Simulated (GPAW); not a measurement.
# BAs (F-43m) in GPAW: further runs

The runs below take BAs through relaxation of cell and atoms, single point, with BLYP+D3(BJ), BLYP+D4, PBE, RPBE.

All numbers are computed with GPAW 26.7.0; they aren't measurements. Logs are shortened: lines on timing, memory, paths and dates and some standing lists are left out, and cuts for length are marked. The log counts tension as positive stress, the text compression.

**1. The structure**

It takes space group F-43m (No. 216, cubic). The conventional cell has a = 4.777 Å, b = 4.777 Å, c = 4.777 Å, α = 90.00°, β = 90.00°, γ = 90.00°. Around As (site symmetry -43m) lie 4 B at 2.07 Å. B (site symmetry -43m) is surrounded by 4 As at 2.07 Å.

**2. Relaxation of cell and atoms, BLYP+D3(BJ)**

Input file run.py:

```python
from ase.calculators.mixing import SumCalculator
from ase.filters import FrechetCellFilter
from ase.io import read, write
from ase.optimize import BFGS
from dftd3.ase import DFTD3
from gpaw import GPAW, PW, setup_paths

setup_paths.insert(0, '.')

atoms = read('BAs.xyz')

calc = GPAW(mode=PW(800),
            xc='BLYP',
            kpts={'size': (10, 10, 10), 'gamma': True},
            occupations={'name': 'fermi-dirac', 'width': 0.05},
            nbands=11,
            convergence={'density': 1e-05, 'forces': 0.0001},
            eigensolver='davidson',
            maxiter=150,
            txt='gpaw.txt')
atoms.calc = SumCalculator([calc, DFTD3(method='blyp', damping='d3bj')])
opt = BFGS(FrechetCellFilter(atoms), trajectory='relax.traj', logfile='-')
done = opt.run(fmax=0.02, steps=100)
calc.write('gs.gpw')
write('result.traj', atoms)
print('Converged:', done)
print('Cell:', atoms.cell.cellpar().round(4))
print('Volume:', round(atoms.get_volume(), 4))
print(atoms.get_scaled_positions().round(5))
```

Input file BAs.xyz:

```xyz
2
Lattice="0.0000000000 2.3885000000 2.3885000000 2.3885000000 0.0000000000 2.3885000000 2.3885000000 2.3885000000 0.0000000000" Properties=species:S:1:pos:R:3 pbc="T T T"
As     3.5827500000      3.5827500000      3.5827500000
B      0.0000000000      0.0000000000      0.0000000000
```

Potentials or basis: PAW data sets generated in the run's folder for this functional, pw.

The run is started by

```
gpaw-setup -f BLYP As B
OMP_NUM_THREADS=1 python run.py
```

gpaw.txt:

```text
__  _  _
 | _ |_)|_||  |
 |__||  | ||/\| - 26.7.0

Input parameters:
  mode=PW(ecut=800.0),
  convergence={'density': 1e-05, 'forces': 0.0001},
  eigensolver=Davidson(niter=2),
  kpts=MonkhorstPack(size=(10, 10, 10), gamma=True),
  maxiter=150,
  nbands=11,
  occupations=Occupations(name='fermi-dirac', width=0.05),
  xc=XC(name='BLYP')

Diagonalizing LCAO Hamiltonian
Converting LCAO to pw mode

                   As

       B

Atoms  # Å, Bohr magnetons
|   | symbol |        x |        y |        z |    initial magnetic moments |
|---|--------|----------|----------|----------|-----------------------------|
| 0 |     As | 3.582750 | 3.582750 | 3.582750 | ( 0.0000,  0.0000,  0.0000) |
| 1 |      B | 0.000000 | 0.000000 | 0.000000 | ( 0.0000,  0.0000,  0.0000) |

Unit cell  # Å
| periodic |        x |        y |        z |  lengths |    angles |
|----------|----------|----------|----------|----------|-----------|
|      yes | 0.000000 | 2.388500 | 2.388500 | 3.377849 | 60.000000 |
|      yes | 2.388500 | 0.000000 | 2.388500 | 3.377849 | 60.000000 |
|      yes | 2.388500 | 2.388500 | 0.000000 | 3.377849 | 60.000000 |

Number of symmetries: 24
Symmetry operations  # r_c * U_cc + t_c -> r_c
|    | kind |            matrix            |
|----|------|------------------------------|
|  0 |  E   |  1, 0, 0,  0, 1, 0,  0, 0, 1 |
|  1 |  σ   |  1, 0, 0,  0, 0, 1,  0, 1, 0 |
|  2 |  σ   |  1, 0,-1,  0, 1,-1,  0, 0,-1 |
|  3 |  C3  |  1, 0,-1,  0, 0,-1,  0, 1,-1 |
|  4 |  C3  |  1,-1, 0,  0,-1, 1,  0,-1, 0 |
|  5 |  σ   |  1,-1, 0,  0,-1, 0,  0,-1, 1 |
|  6 |  σ   |  0, 1, 0,  1, 0, 0,  0, 0, 1 |
|  7 |  C3  |  0, 1, 0,  0, 0, 1,  1, 0, 0 |
|  8 |  C2  |  0, 1,-1,  1, 0,-1,  0, 0,-1 |
|  9 |  S4  |  0, 1,-1,  0, 0,-1,  1, 0,-1 |
| 10 |  C3  |  0, 0, 1,  1, 0, 0,  0, 1, 0 |
| 11 |  σ   |  0, 0, 1,  0, 1, 0,  1, 0, 0 |
| 12 |  S4  |  0, 0,-1,  1, 0,-1,  0, 1,-1 |
| 13 |  C3  |  0, 0,-1,  0, 1,-1,  1, 0,-1 |
| 14 |  S4  |  0,-1, 1,  1,-1, 0,  0,-1, 0 |
| 15 |  C2  |  0,-1, 1,  0,-1, 0,  1,-1, 0 |
| 16 |  C3  |  0,-1, 0,  1,-1, 0,  0,-1, 1 |
| 17 |  S4  |  0,-1, 0,  0,-1, 1,  1,-1, 0 |
| 18 |  S4  | -1, 1, 0, -1, 0, 1, -1, 0, 0 |
| 19 |  C3  | -1, 1, 0, -1, 0, 0, -1, 0, 1 |
| 20 |  C3  | -1, 0, 1, -1, 1, 0, -1, 0, 0 |
| 21 |  S4  | -1, 0, 1, -1, 0, 0, -1, 1, 0 |
[... 124 lines left out ...]
xc functional:
  name: BLYP with 2 nearest neighbor stencil

convergence criteria:
- Maximum integral of absolute [dens]ity change: 1e-05 electrons / valence electron
- Maximum change in the atomic [forces] across last 2 cycles: 0.0001 eV/Ang OR
Maximum error relative to the maximum force is below inf
- Maximum [total energy] change in last 3 cyles: 0.0005 eV / valence electron
- Maximum integral of absolute [eigenst]ate change: 4e-08 eV^2 / valence electron
maximum number of iterations: 150

SCF iterations
|iter     | |      energy | eigst |  dens |force |
|---------|-|-------------|-------|-------|------|
|iter:   1| |  -10.532745 | -0.14 |       |      |
|iter:   2| |  -10.406042 | -2.02 | -0.70 |      |
|iter:   3| |   -9.895674 | -1.62 | -0.74 |      |
|iter:   4| |   -9.896248 | -3.05 | -1.45 |      |
|iter:   5| |   -9.897183c| -3.90 | -1.88 |      |
|iter:   6| |   -9.897211c| -5.21 | -2.55 |      |
|iter:   7| |   -9.897211c| -6.62 | -3.66 |      |
|iter:   8| |   -9.897212c| -7.77c| -4.23 |      |
|iter:   9| |   -9.897212c| -9.02c| -5.23c|      |
|iter:  10| |   -9.897212c|-10.16c| -5.85c|-15.51c|

Converged in 10 steps
Energy contributions relative to reference atoms: (reference = -62184.874642)

Energy contributions:
  Kinetic:          24.653326
  Coulomb:         -21.750078
  Zero:              0.010494
  External:          0.000000
  Xc:              -12.810954
  Entropy:          -0.000000
  Spinorbit:         0.000000
  ----------------------------
  Free energy:      -9.897212
  Extrapolated:     -9.897212

dipole moment: (-3.290851, -3.290851, -3.290851)  # |e|*Ang
[... 17 lines left out ...]
Gap: 1.412 eV
Transition (v -> c):
  (s=0, k=0, n=3, [0.00, 0.00, 0.00]) -> (s=0, k=24, n=4, [0.40, 0.40, 0.00])
Direct/indirect transitions are different
Direct gap: 3.386 eV
Transition at: (s=0, k=0, n=3, [0.00, 0.00, 0.00])

Stress tensor  # eV/Ang^3
|         x |         y |         z |
|-----------|-----------|-----------|
| -0.051229 |  0.000000 |  0.000000 |
|  0.000000 | -0.051229 |  0.000000 |
|  0.000000 |  0.000000 | -0.051229 |

Forces  # eV/Ang
|        x |        y |        z |
|----------|----------|----------|
| -0.00000 |  0.00000 | -0.00000 |  # As   0
|  0.00000 | -0.00000 |  0.00000 |  # B    1

Interpolating wave functions to new cell

                   As

       B

Atoms  # Å, Bohr magnetons
|   | symbol |         x |        y |        z |    initial magnetic moments |
|---|--------|-----------|----------|----------|-----------------------------|
| 0 |     As |  3.582052 | 3.582052 | 3.582052 | ( 0.0000,  0.0000,  0.0000) |
| 1 |      B | -0.000000 | 0.000000 | 0.000000 | ( 0.0000,  0.0000,  0.0000) |

Unit cell  # Å
| periodic |         x |         y |         z |  lengths |    angles |
|----------|-----------|-----------|-----------|----------|-----------|
|      yes | -0.000000 |  2.388035 |  2.388035 | 3.377191 | 60.000000 |
|      yes |  2.388035 | -0.000000 |  2.388035 | 3.377191 | 60.000000 |
|      yes |  2.388035 |  2.388035 | -0.000000 | 3.377191 | 60.000000 |

Number of symmetries: 24
Symmetry operations  # r_c * U_cc + t_c -> r_c
|    | kind |            matrix            |
|----|------|------------------------------|
|  0 |  E   |  1, 0, 0,  0, 1, 0,  0, 0, 1 |
|  1 |  σ   |  1, 0, 0,  0, 0, 1,  0, 1, 0 |
|  2 |  σ   |  1, 0,-1,  0, 1,-1,  0, 0,-1 |
|  3 |  C3  |  1, 0,-1,  0, 0,-1,  0, 1,-1 |
|  4 |  C3  |  1,-1, 0,  0,-1, 1,  0,-1, 0 |
|  5 |  σ   |  1,-1, 0,  0,-1, 0,  0,-1, 1 |
|  6 |  σ   |  0, 1, 0,  1, 0, 0,  0, 0, 1 |
|  7 |  C3  |  0, 1, 0,  0, 0, 1,  1, 0, 0 |
|  8 |  C2  |  0, 1,-1,  1, 0,-1,  0, 0,-1 |
|  9 |  S4  |  0, 1,-1,  0, 0,-1,  1, 0,-1 |
| 10 |  C3  |  0, 0, 1,  1, 0, 0,  0, 1, 0 |
| 11 |  σ   |  0, 0, 1,  0, 1, 0,  1, 0, 0 |
| 12 |  S4  |  0, 0,-1,  1, 0,-1,  0, 1,-1 |
| 13 |  C3  |  0, 0,-1,  0, 1,-1,  1, 0,-1 |
| 14 |  S4  |  0,-1, 1,  1,-1, 0,  0,-1, 0 |
| 15 |  C2  |  0,-1, 1,  0,-1, 0,  1,-1, 0 |
| 16 |  C3  |  0,-1, 0,  1,-1, 0,  0,-1, 1 |
| 17 |  S4  |  0,-1, 0,  0,-1, 1,  1,-1, 0 |
| 18 |  S4  | -1, 1, 0, -1, 0, 1, -1, 0, 0 |
| 19 |  C3  | -1, 1, 0, -1, 0, 0, -1, 0, 1 |
| 20 |  C3  | -1, 0, 1, -1, 1, 0, -1, 0, 0 |
| 21 |  S4  | -1, 0, 1, -1, 0, 0, -1, 1, 0 |
[... 124 lines left out ...]
xc functional:
  name: BLYP with 2 nearest neighbor stencil

convergence criteria:
- Maximum integral of absolute [dens]ity change: 1e-05 electrons / valence electron
- Maximum change in the atomic [forces] across last 2 cycles: 0.0001 eV/Ang OR
Maximum error relative to the maximum force is below inf
- Maximum [total energy] change in last 3 cyles: 0.0005 eV / valence electron
- Maximum integral of absolute [eigenst]ate change: 4e-08 eV^2 / valence electron
maximum number of iterations: 150

SCF iterations
|iter     | |      energy | eigst |  dens |force |
|---------|-|-------------|-------|-------|------|
|iter:   1| |   -9.896390 |       |       |      |
|iter:   2| |   -9.896389 | -7.46c| -3.44 |      |
|iter:   3| |   -9.896385c| -6.86 | -3.47 |      |
|iter:   4| |   -9.896385c| -8.10c| -4.33 |      |
|iter:   5| |   -9.896385c| -8.89c| -4.76 |      |
|iter:   6| |   -9.896385c| -9.54c| -5.16c|      |
|iter:   7| |   -9.896385c|-11.17c| -6.17c|-15.84c|

Converged in 7 steps
Energy contributions relative to reference atoms: (reference = -62184.874642)

Energy contributions:
  Kinetic:          24.718047
  Coulomb:         -21.802249
  Zero:              0.010458
  External:          0.000000
  Xc:              -12.822641
  Entropy:          -0.000000
  Spinorbit:         0.000000
  ----------------------------
  Free energy:      -9.896385
  Extrapolated:     -9.896385

dipole moment: (-3.288944, -3.288944, -3.288944)  # |e|*Ang
[... 17 lines left out ...]
Gap: 1.411 eV
Transition (v -> c):
  (s=0, k=0, n=3, [0.00, 0.00, 0.00]) -> (s=0, k=24, n=4, [0.40, 0.40, 0.00])
Direct/indirect transitions are different
Direct gap: 3.387 eV
Transition at: (s=0, k=0, n=3, [0.00, 0.00, 0.00])

Stress tensor  # eV/Ang^3
|         x |         y |         z |
|-----------|-----------|-----------|
| -0.051783 | -0.000000 |  0.000000 |
| -0.000000 | -0.051783 |  0.000000 |
|  0.000000 |  0.000000 | -0.051783 |

Forces  # eV/Ang
|        x |       y |       z |
|----------|---------|---------|
|  0.00000 | 0.00000 | 0.00000 |  # As   0
| -0.00000 | 0.00000 | 0.00000 |  # B    1

Interpolating wave functions to new cell

                   As

       B

Atoms  # Å, Bohr magnetons
|   | symbol |         x |         y |        z |    initial magnetic moments |
|---|--------|-----------|-----------|----------|-----------------------------|
| 0 |     As |  3.579909 |  3.579909 | 3.579909 | ( 0.0000,  0.0000,  0.0000) |
| 1 |      B | -0.000000 | -0.000000 | 0.000000 | ( 0.0000,  0.0000,  0.0000) |

Unit cell  # Å
| periodic |         x |         y |         z |  lengths |    angles |
|----------|-----------|-----------|-----------|----------|-----------|
|      yes | -0.000000 |  2.386606 |  2.386606 | 3.375170 | 60.000000 |
|      yes |  2.386606 | -0.000000 |  2.386606 | 3.375170 | 60.000000 |
|      yes |  2.386606 |  2.386606 | -0.000000 | 3.375170 | 60.000000 |

Number of symmetries: 24
Symmetry operations  # r_c * U_cc + t_c -> r_c
|    | kind |            matrix            |
|----|------|------------------------------|
|  0 |  E   |  1, 0, 0,  0, 1, 0,  0, 0, 1 |
|  1 |  σ   |  1, 0, 0,  0, 0, 1,  0, 1, 0 |
|  2 |  σ   |  1, 0,-1,  0, 1,-1,  0, 0,-1 |
|  3 |  C3  |  1, 0,-1,  0, 0,-1,  0, 1,-1 |
|  4 |  C3  |  1,-1, 0,  0,-1, 1,  0,-1, 0 |
|  5 |  σ   |  1,-1, 0,  0,-1, 0,  0,-1, 1 |
|  6 |  σ   |  0, 1, 0,  1, 0, 0,  0, 0, 1 |
|  7 |  C3  |  0, 1, 0,  0, 0, 1,  1, 0, 0 |
|  8 |  C2  |  0, 1,-1,  1, 0,-1,  0, 0,-1 |
|  9 |  S4  |  0, 1,-1,  0, 0,-1,  1, 0,-1 |
| 10 |  C3  |  0, 0, 1,  1, 0, 0,  0, 1, 0 |
| 11 |  σ   |  0, 0, 1,  0, 1, 0,  1, 0, 0 |
| 12 |  S4  |  0, 0,-1,  1, 0,-1,  0, 1,-1 |
| 13 |  C3  |  0, 0,-1,  0, 1,-1,  1, 0,-1 |
| 14 |  S4  |  0,-1, 1,  1,-1, 0,  0,-1, 0 |
| 15 |  C2  |  0,-1, 1,  0,-1, 0,  1,-1, 0 |
| 16 |  C3  |  0,-1, 0,  1,-1, 0,  0,-1, 1 |
| 17 |  S4  |  0,-1, 0,  0,-1, 1,  1,-1, 0 |
| 18 |  S4  | -1, 1, 0, -1, 0, 1, -1, 0, 0 |
| 19 |  C3  | -1, 1, 0, -1, 0, 0, -1, 0, 1 |
| 20 |  C3  | -1, 0, 1, -1, 1, 0, -1, 0, 0 |
| 21 |  S4  | -1, 0, 1, -1, 0, 0, -1, 1, 0 |
[... 124 lines left out ...]
xc functional:
  name: BLYP with 2 nearest neighbor stencil

convergence criteria:
- Maximum integral of absolute [dens]ity change: 1e-05 electrons / valence electron
- Maximum change in the atomic [forces] across last 2 cycles: 0.0001 eV/Ang OR
Maximum error relative to the maximum force is below inf
- Maximum [total energy] change in last 3 cyles: 0.0005 eV / valence electron
- Maximum integral of absolute [eigenst]ate change: 4e-08 eV^2 / valence electron
maximum number of iterations: 150

SCF iterations
|iter     | |      energy | eigst |  dens |force |
|---------|-|-------------|-------|-------|------|
|iter:   1| |   -9.893824 |       |       |      |
|iter:   2| |   -9.893817 | -6.49 | -2.95 |      |
|iter:   3| |   -9.893774c| -5.88 | -2.98 |      |
|iter:   4| |   -9.893772c| -7.12 | -3.84 |      |
|iter:   5| |   -9.893772c| -7.91c| -4.27 |      |
|iter:   6| |   -9.893772c| -8.56c| -4.67 |      |
|iter:   7| |   -9.893772c|-10.19c| -5.69c|      |
|iter:   8| |   -9.893772c|-11.61c| -6.07c|-15.72c|

Converged in 8 steps
Energy contributions relative to reference atoms: (reference = -62184.874642)

Energy contributions:
  Kinetic:          24.916062
  Coulomb:         -21.961713
  Zero:              0.010426
  External:          0.000000
  Xc:              -12.858548
  Entropy:          -0.000000
  Spinorbit:         0.000000
  ----------------------------
  Free energy:      -9.893772
  Extrapolated:     -9.893772

dipole moment: (-3.283081, -3.283081, -3.283081)  # |e|*Ang
[... 17 lines left out ...]
Gap: 1.410 eV
Transition (v -> c):
  (s=0, k=0, n=3, [0.00, 0.00, 0.00]) -> (s=0, k=24, n=4, [0.40, 0.40, 0.00])
Direct/indirect transitions are different
Direct gap: 3.390 eV
Transition at: (s=0, k=0, n=3, [0.00, 0.00, 0.00])

Stress tensor  # eV/Ang^3
|         x |         y |         z |
|-----------|-----------|-----------|
| -0.053492 | -0.000000 | -0.000000 |
| -0.000000 | -0.053492 | -0.000000 |
| -0.000000 | -0.000000 | -0.053492 |

Forces  # eV/Ang
|        x |        y |       z |
|----------|----------|---------|
| -0.00000 |  0.00000 | 0.00000 |  # As   0
|  0.00000 | -0.00000 | 0.00000 |  # B    1

# Writing to gs.gpw (mode='')
```

It took 19 s on 1 thread of Intel Xeon 6975P-C (Granite Rapids), shared host; peak memory 0.21 GiB.

Results:

- Free energy: -11.3452 eV
- Relaxed volume: 13.59 Å³/atom
- Relaxed cell: a = 3.375 Å, b = 3.375 Å, c = 3.375 Å, α = 60.00°, β = 60.00°, γ = 60.00°
- Space group after relaxing (to 0.05 Å): F-43m (No. 216)
- Energy gained by relaxing: 0.0 meV/atom
- Ionic steps: 3
- Pressure after relaxing: 0.0 GPa
- Band gap on the k mesh: 1.41 eV, indirect (least direct gap 3.39 eV)
- Dispersion energy per atom: -0.726 eV

Final structure:
```yaml
crystal:
  lattice:
    - [0.00000, 2.38661, 2.38661]
    - [2.38661, 0.00000, 2.38661]
    - [2.38661, 2.38661, 0.00000]
  atoms:
    - { symbol: As, position: [0.75000, 0.75000, 0.75000] }
    - { symbol: B, position: [0.00000, 0.00000, 0.00000] }
```

Caveat: the real-space grid changes only in steps as the cell moves. A k mesh can miss the band edges.

**3. Relaxation of cell and atoms, BLYP+D4**

run.py: that of step 2 with these lines changed.

```diff
@@ -4,3 +4,3 @@
 from ase.optimize import BFGS
-from dftd3.ase import DFTD3
+from dftd4.ase import DFTD4
 from gpaw import GPAW, PW, setup_paths
@@ -9,3 +9,3 @@
 
-atoms = read('BAs.xyz')
+atoms = read('POSCAR')
 
@@ -20,5 +20,5 @@
             txt='gpaw.txt')
-atoms.calc = SumCalculator([calc, DFTD3(method='blyp', damping='d3bj')])
+atoms.calc = SumCalculator([calc, DFTD4(method='blyp')])
 opt = BFGS(FrechetCellFilter(atoms), trajectory='relax.traj', logfile='-')
-done = opt.run(fmax=0.02, steps=100)
+done = opt.run(fmax=0.02, steps=60)
 calc.write('gs.gpw')
```

Input file POSCAR:

```
BAs
1.0
    0.0000000000      2.3885000000      2.3885000000
    2.3885000000      0.0000000000      2.3885000000
    2.3885000000      2.3885000000      0.0000000000
As B
1 1
Direct
    0.7500000000      0.7500000000      0.7500000000
    0.0000000000      0.0000000000      0.0000000000
```

Potentials or basis: PAW data sets generated in the run's folder for this functional, pw.

The run is started by

```
gpaw-setup -f BLYP As B
OMP_NUM_THREADS=1 python run.py
```

It took 38 s on 1 thread of Intel Xeon 6975P-C (Granite Rapids), shared host; peak memory 0.28 GiB.

It converged, with:

* Free energy: -11.3515 eV
* Relaxed volume: 13.55 Å³/atom
* Relaxed cell: a = 3.372 Å, b = 3.372 Å, c = 3.372 Å, α = 60.00°, β = 60.00°, γ = 60.00°
* Space group after relaxing (to 0.05 Å): F-43m (No. 216)
* Energy gained by relaxing: 0.1 meV/atom
* Ionic steps: 3
* Pressure after relaxing: 0.0 GPa
* Band gap on the k mesh: 1.41 eV, indirect (least direct gap 3.39 eV)
* Dispersion energy per atom: -0.731 eV

The path:
```tsv
step	energy change (eV)	largest force (eV/Å)	pressure (GPa)	volume (Å³)
1	0.0000	0.0000	-0.72	27.25
2	-0.0001	0.0000	-0.55	27.22
3	-0.0002	0.0000	0.00	27.11
```

Final structure:
```cif
data_structure
_symmetry_space_group_name_H-M 'P 1'
_symmetry_Int_Tables_number 1
_cell_length_a 3.3718
_cell_length_b 3.3718
_cell_length_c 3.3718
_cell_angle_alpha 60.000
_cell_angle_beta 60.000
_cell_angle_gamma 60.000
_cell_volume 27.11
loop_
_atom_site_label
_atom_site_type_symbol
_atom_site_fract_x
_atom_site_fract_y
_atom_site_fract_z
_atom_site_occupancy
As1 As 0.75000 0.75000 0.75000 1
B1 B 0.00000 0.00000 0.00000 1
```

Levels at points of the mesh, in eV from the valence-band top:
```csv
k point,band 1,band 2,band 3,band 4,band 5,band 6,band 7
"(0.00, 0.00, 0.00)",-15.35,0.00,0.00,0.00,3.39,3.39,3.39
"(0.50, 0.00, 0.00)",-12.53,-8.67,-1.80,-1.80,2.82,4.95,4.95
"(0.50, 0.50, 0.00)",-11.24,-8.44,-4.02,-4.02,1.68,1.69,11.40
"(0.50, 0.50, 0.50)",-12.53,-8.67,-1.80,-1.80,2.82,4.95,4.95
```

Caveat: the real-space grid changes only in steps as the cell moves.

(Continued in part 2 of 2.)
